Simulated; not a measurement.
Geometry optimisation: input, command and trajectory.

```yaml
crystal:
  lattice:
    - [-2.0009678431, 2.0009678431, 6.1956056272]
    - [2.0009678431, -2.0009678431, 6.1956056272]
    - [2.0009678431, 2.0009678431, -6.1956056272]
  atoms:
    - { symbol: Ba, position: [0.0, 0.0, 0.0] }
    - { symbol: Co, position: [0.75, 0.25, 0.5], spin: 0.58 }
    - { symbol: Co, position: [0.25, 0.75, 0.5], spin: 0.58 }
    - { symbol: As, position: [0.65708188, 0.65708188, 0.0] }
    - { symbol: As, position: [0.34291812, 0.34291812, 0.0] }
basis:
  ecutwfc: 420
kpoints:
  mp_grid: { grid: [6, 6, 6] }
hamiltonian:
  xc: pbe
scf:
  occupations: { method: gaussian, width: 0.1 }
  lower_state_search: "off"
output:
  forces: true
  stress: true
  eigenvalues: true
  populations: true
magnetization:
  spin_polarized: true
relax:
  adjacent_minimum: "off"
  f_tol: 0.04
  max_steps: 70
  cell: { stress_tol: 0.4 }
```

```bash
dft run input.yaml --threads 1 --pin off --max-ram 2560MiB --backend cpu --events-out ev --progress --plain --runs-dir out
```

Level of theory: DFT PBE, scalar-relativistic, plane waves, PAW.

Of 4 frames 3 are shown, positions in Å and forces in eV/Å; the SCF threshold varies from step to step. Steps run on the plane waves of an earlier cell, with a Pulay correction in the pressure. The basis is chosen afresh for the last frame, the zero of the energies, and at times for earlier ones too; energy and pressure can step there, also at an unchanged geometry. Where two frames share a geometry here, they differ by under 2 meV/atom and 0.3 GPa.

```xyz
5
Lattice="-2.0010 2.0010 6.1956 2.0010 -2.0010 6.1956 2.0010 2.0010 -6.1956" Properties=species:S:1:pos:R:3:forces:R:3 pbc="T T T" step=1 free_energy_over_end_meV_per_atom=5.08 pressure_GPa=1.27
Ba    0.0000    0.0000    0.0000    0.0000    0.0000    0.0000
Co    0.0000    2.0010    3.0978    0.0000    0.0000    0.0000
Co    2.0010    0.0000    3.0978    0.0000    0.0000    0.0000
As    0.0000    0.0000    8.1420    0.0000    0.0000   -0.5443
As    0.0000    0.0000    4.2492    0.0000    0.0000    0.5443
5
Lattice="-1.9924 1.9924 6.1999 1.9924 -1.9924 6.1999 1.9924 1.9924 -6.1999" Properties=species:S:1:pos:R:3:forces:R:3 pbc="T T T" step=2 free_energy_over_end_meV_per_atom=0.66 pressure_GPa=0.86
Ba    0.0000    0.0000    0.0000    0.0000    0.0000    0.0000
Co    0.0000    1.9924    3.1000    0.0000    0.0000    0.0000
Co    1.9924    0.0000    3.1000    0.0000    0.0000    0.0000
As    0.0000    0.0000    8.1074    0.0000    0.0000   -0.1034
As    0.0000    0.0000    4.2924    0.0000    0.0000    0.1034
5
Lattice="-1.9928 1.9928 6.2484 1.9928 -1.9928 6.2484 1.9928 1.9928 -6.2484" Properties=species:S:1:pos:R:3:forces:R:3 pbc="T T T" step=4 free_energy_over_end_meV_per_atom=0.00 pressure_GPa=0.05
Ba    0.0000    0.0000    0.0000    0.0000    0.0000    0.0000
Co    0.0000    1.9928    3.1242    0.0000    0.0000    0.0000
Co    1.9928    0.0000    3.1242    0.0000    0.0000    0.0000
As    0.0000    0.0000    8.1681    0.0000    0.0000   -0.0046
As    0.0000    0.0000    4.3286    0.0000    0.0000    0.0046
```

It took 110 s on 1 thread of Arm Neoverse V1, with other jobs on the host, peak memory 0.53 GiB.

The k mesh is coarse. Spin-orbit coupling is left out, which matters for the bands of heavy elements.